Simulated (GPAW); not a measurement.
Sn:

```xyz
2
Lattice="0.0000 3.2333 3.2333 3.2333 0.0000 3.2333 3.2333 3.2333 0.0000" Properties=species:S:1:pos:R:3 pbc="T T T"
Sn    4.8500    4.8500    4.8500
Sn    3.2333    3.2333    3.2333
```

This isn't the form of Sn at room conditions, which is tetragonal (white tin).

```yaml
Program: GPAW 26.7.0
Task: relaxation of cell and atoms
Functional: PBEsol
Potentials_or_basis: PAW data sets generated in the run's folder for this functional
Cutoff: 600 eV
Basis: pw
k_mesh: 6 × 6 × 6
Occupations: fermi-dirac, width 0.05 eV
Spin: no spin polarisation
```

At the start: pressure 1.3 GPa; volume 33.80 Å³/atom.

Question: Where does the relaxation end?

Answer: Over 3 steps the energy falls by 4.1 meV/atom and the volume is 34.78 Å³/atom (+2.9 %); space group Fd-3m (No. 227, to 0.05 Å).

The path:
| step | energy change (eV) | largest force (eV/Å) | pressure (GPa) | volume (Å³) |
| --- | --- | --- | --- | --- |
| 1 | 0.0000 | 0.0000 | 1.32 | 67.61 |
| 2 | -0.0030 | 0.0000 | 1.04 | 68.01 |
| 3 | -0.0082 | 0.0000 | 0.04 | 69.55 |

Final structure:
```cif
data_structure
_symmetry_space_group_name_H-M 'P 1'
_symmetry_Int_Tables_number 1
_cell_length_a 4.6161
_cell_length_b 4.6161
_cell_length_c 4.6161
_cell_angle_alpha 60.000
_cell_angle_beta 60.000
_cell_angle_gamma 60.000
_cell_volume 69.55
loop_
_atom_site_label
_atom_site_type_symbol
_atom_site_fract_x
_atom_site_fract_y
_atom_site_fract_z
_atom_site_occupancy
Sn1 Sn 0.75000 0.75000 0.75000 1
Sn2 Sn 0.50000 0.50000 0.50000 1
```

Caveat: the real-space grid changes only in steps as the cell moves.

Timing: the PBEsol cell relaxation behind this (2 atoms in its input) took 28 s on one thread of Intel Xeon 6975P-C (Granite Rapids). The host was shared with other jobs, which can slow a run.
